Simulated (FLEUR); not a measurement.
Input of a FLEUR MaX-R8.1 (later development tree) run:

inp.xml

```xml
<?xml version="1.0" encoding="UTF-8" standalone="no"?>
<fleurInput fleurInputVersion="0.39">
   <comment>
      Ti2O                                                                                                
   </comment>
   <calculationSetup>
      <cutoffs Kmax="4.67" Gmax="14.5" GmaxXC="14.5" numbands="0"/>
      <scfLoop itmax="100" minDistance="0.0002" maxIterBroyd="50" imix="Anderson" alpha="0.05" precondParam="0.0" spinf="2.0" sdNocoIR="T"/>
      <coreElectrons ctail="T" frcor="F" kcrel="0" coretail_lmax="0"/>
      <xcFunctional name="PBEs" relativisticCorrections="F"/>
      <magnetism jspins="1"/>
      <soc l_soc="F" theta="0.0" phi="0.0" spav="F"/>
      <expertModes spex="0" secvar="F"/>
      <geometryOptimization l_f="F" forcealpha="1.0" forcemix="BFGS" epsdisp="0.00001" epsforce="0.00001"/>
      <ldaU l_linMix="F" mixParam="0.05" spinf="1.0"/>
   </calculationSetup>
   <cell>
      <bzIntegration valenceElectrons="30.0" mode="hist" fermiSmearingEnergy="0.00183747">
         <kPointListSelection listName="default-1"/>
         <!-- k-points included here -->
         <xi:include xmlns:xi="http://www.w3.org/2001/XInclude" href="kpts.xml"> </xi:include>
      </bzIntegration>
      <!-- symmetry operations included here -->
      <xi:include xmlns:xi="http://www.w3.org/2001/XInclude" href="sym.xml"> </xi:include>
      <bulkLattice scale="1.0">
         <bravaisMatrix>
            <row-1>    5.5168664481572396     0.0000000000000000     0.0000000000000000</row-1>
            <row-2>   -2.7584332240786198     4.7777464933745293     0.0000000000000000</row-2>
            <row-3>    0.0000000000000000     0.0000000000000000     8.9062792252397998</row-3>
         </bravaisMatrix>
      </bulkLattice>
   </cell>
   <atomSpecies>
      <species name="Titanium (Ti)" element="Ti" atomicNumber="22">
         <mtSphere radius="2.1" gridPoints="701" logIncrement="0.017"/>
         <atomicCutoffs lmax="8" lnonsphr="8"/>
         <electronConfig flipSpins="F">
            <coreConfig>(1s1/2) (2s1/2) (2p1/2) (2p3/2)</coreConfig>
            <valenceConfig>(3s1/2) (3p1/2) (3p3/2) (4s1/2) (3d3/2) (3d5/2)</valenceConfig>
            <stateOccupation state="(3d3/2)" spinUp="0.400000" spinDown="0.400000"/>
            <stateOccupation state="(3d5/2)" spinUp="0.600000" spinDown="0.600000"/>
         </electronConfig>
         <energyParameters s="4" p="4" d="3" f="4"/>
         <ldaU l="2" U="4" J="0.0" l_amf="F"/>
         <lo type="SCLO" l="0" n="3" eDeriv="0"/>
         <lo type="SCLO" l="1" n="3" eDeriv="0"/>
         <lo type="SCLO" l="1" n="3" eDeriv="1"/>
         <lo type="SCLO" l="3" n="4" eDeriv="2"/>
      </species>
      <species name="Oxygen (O)" element="O" atomicNumber="8">
         <mtSphere radius="1.6" gridPoints="537" logIncrement="0.02"/>
         <atomicCutoffs lmax="8" lnonsphr="8"/>
         <electronConfig flipSpins="F">
            <coreConfig>(1s1/2)</coreConfig>
            <valenceConfig>(2s1/2) (2p1/2) (2p3/2)</valenceConfig>
            <stateOccupation state="(2p1/2)" spinUp="0.666667" spinDown="0.666667"/>
            <stateOccupation state="(2p3/2)" spinUp="1.333333" spinDown="1.333333"/>
         </electronConfig>
         <energyParameters s="2" p="2" d="3" f="4"/>
         <lo type="SCLO" l="0" n="2" eDeriv="2"/>
         <lo type="SCLO" l="1" n="2" eDeriv="2"/>
         <lo type="SCLO" l="2" n="3" eDeriv="2"/>
      </species>
   </atomSpecies>
   <atomGroups>
      <atomGroup species="Titanium (Ti)">
         <relPos label="                   1">1.000/3.000 -1.000/3.000 -.2787400000</relPos>
         <relPos label="                   2">-1.000/3.000 1.000/3.000 .2787400000</relPos>
         <force calculate="T" relaxXYZ="TTT"/>
      </atomGroup>
      <atomGroup species="Oxygen (O)">
         <relPos label="                   3">.0000000000 .0000000000 .0000000000</relPos>
         <force calculate="T" relaxXYZ="TTT"/>
      </atomGroup>
   </atomGroups>
   <output dos="F" band="F" slice="F">
      <checks vchk="F" cdinf="F"/>
      <bandDOS minEnergy="-.5*Htr" maxEnergy="0.5*Htr" sigma="0.015" storeEVData="T"/>
      <vacuumDOS vacdos="F" integ="F" star="F" nstars="0" locx1="0.0" locy1="0.0" locx2="0.0" locy2="0.0" nstm="0" tworkf="0.0"/>
      <unfoldingBand unfoldBand="F" supercellX="1" supercellY="1" supercellZ="1"/>
      <plotting iplot="0" polar="F">
         <plot TwoD="T" vec1="  1.0  0.0  0.0" vec2="  0.0  1.0  0.0" vec3="  0.0  0.0  1.0" zero="  0.0  0.0  0.0" file="plot"/>
      </plotting>
      <chargeDensitySlicing numkpt="0" minEigenval="0.0" maxEigenval="0.0" nnne="0" pallst="F"/>
      <specialOutput eonly="F"/>
      <moessbauerParams electricFieldGradient="T" isomerShift="T" coreHyperfine="T" valenceHyperfine="T"/>
      <magneticCircularDichroism mcd="F" energyLo="-10.0" energyUp="0.0"/>
   </output>
  <!-- We include the file relax.xml here to enable relaxations (see documentation) -->
  <xi:include xmlns:xi="http://www.w3.org/2001/XInclude" href="relax.xml"> <xi:fallback/> </xi:include>
</fleurInput>
```

File crystal.txt:

```
Ti2O
&input cartesian=F /
2.9194000000  0.0000000000  0.0000000000
-1.4597000000  2.5282745638  0.0000000000
0.0000000000  0.0000000000  4.7130000000
1.8897261246
1.0 1.0 1.0

3
22 0.3333333333  0.6666666667  0.7212600000
22 0.6666666667  0.3333333333  0.2787400000
8 0.0000000000  0.0000000000  0.0000000000

&kpt div1=8 div2=8 div3=5 gamma=T /
```

Potentials or basis: all-electron, FLAPW.

Run with:

```console
$ inpgen -f crystal.txt -profile fastHighL
$ # inp.xml edited to the form shown
$ fleur_MPI
```

Problem. Predict the band gap on the k mesh.

Solution. None (metal or under the smearing width).

Eigenvalues of the final occupation matrices:
| site | spin | trace | eigenvalues |
| --- | --- | --- | --- |
| atom type 1 | 1 | 1.57 | 0.26 0.26 0.34 0.34 0.38 |

Caveat: U without spin polarisation on a metal has little footing.

Cost: the PBEsol+U single point behind this (3 atoms in its input) took 50 s of wall time on one thread of Arm Neoverse V2. Command: `inpgen -f crystal.txt -profile fastHighL; fleur_MPI`. The host was shared with other jobs.
